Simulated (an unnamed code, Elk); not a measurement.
YbZn: Fourier components of the all-electron density

```
Yb Zn
1.0
     3.62900    0.00000    0.00000
     0.00000    3.62900    0.00000
     0.00000    0.00000    3.62900
Yb Zn
1 1
Direct
  0.00000 0.00000 0.00000
  0.50000 0.50000 0.50000
```

Atoms are numbered in the order listed.

The cell is COD entry 1523386, as deposited and not checked against the literature; nothing was relaxed.

Where the f shell is localised, expect the real compound to differ from this run without U.

No spin–orbit coupling, which matters for the heavy atoms here.

Computed with DFT, PBE, all-electron APW+lo, Dirac cores, scalar-relativistic bands in Elk 11.2.3 with local patches.

Numerical set-up: a Γ-centred 8×8×8 k mesh, Fermi–Dirac smearing of 0.0816 eV, R·Kmax = 8 on the mean sphere radius, lmax = 10, no spin polarisation; the unnamed code's LAPW agrees with Elk's plain run of this crystal in finding no gap (where the two part, Elk's levels and gaps are left out).

|F| is in electrons for the cell listed above (2 atoms), for atoms at rest (no thermal factor, no anomalous dispersion); h k l refer to that cell's reciprocal vectors, one member of each set of equal d and |F|.

| h k l | count | d (Å) | sin θ/λ (1/Å) | F modulus (e) |
| --- | --- | --- | --- | --- |
| 1 0 0 | 6 | 3.6290 | 0.138 | 36.80 |
| 1 -1 0 | 12 | 2.5661 | 0.195 | 83.74 |
| 1 1 1 | 8 | 2.0952 | 0.239 | 33.85 |
| 0 0 2 | 6 | 1.8145 | 0.276 | 75.27 |
| 1 2 0 | 24 | 1.6229 | 0.308 | ? |
| 1 -2 1 | 24 | 1.4815 | 0.337 | ? |
| 0 2 -2 | 12 | 1.2830 | 0.390 | 64.14 |
| 0 3 0 | 6 | 1.2097 | 0.413 | 28.12 |
| 1 -2 2 | 24 | 1.2097 | 0.413 | 28.13 |
| 3 1 0 | 24 | 1.1476 | 0.436 | 60.10 |
| 1 -3 1 | 24 | 1.0942 | 0.457 | 26.95 |
| 2 -2 -2 | 8 | 1.0476 | 0.477 | 56.73 |
| 3 -2 0 | 24 | 1.0065 | 0.497 | 25.97 |
| 3 -1 -2 | 48 | 0.9699 | 0.516 | 53.84 |
| 0 4 0 | 6 | 0.9073 | 0.551 | 51.33 |
| 2 -2 -3 | 24 | 0.8802 | 0.568 | 24.33 |
| 4 -1 0 | 24 | 0.8802 | 0.568 | 24.33 |
| 1 1 4 | 24 | 0.8554 | 0.585 | 49.13 |
| 3 0 3 | 12 | 0.8554 | 0.585 | 49.13 |
| 1 3 -3 | 24 | 0.8325 | 0.601 | ? |

(1) Fill in the row 1 -2 1.

(2) Fill in the row 1 2 0.

(3) Fill in the row 1 3 -3.

(4) What is F(000)?

## Answers

(1) |F| = 69.07 e.

(2) |F| = 31.41 e.

(3) |F| = 23.63 e.

(4) The number of electrons in the cell, 100.

Wall-clock with 2 atoms in the input: unnamed code, 54 s on one thread of Arm Neoverse V1. Time covers all that its run computed. The unnamed code was a development build.
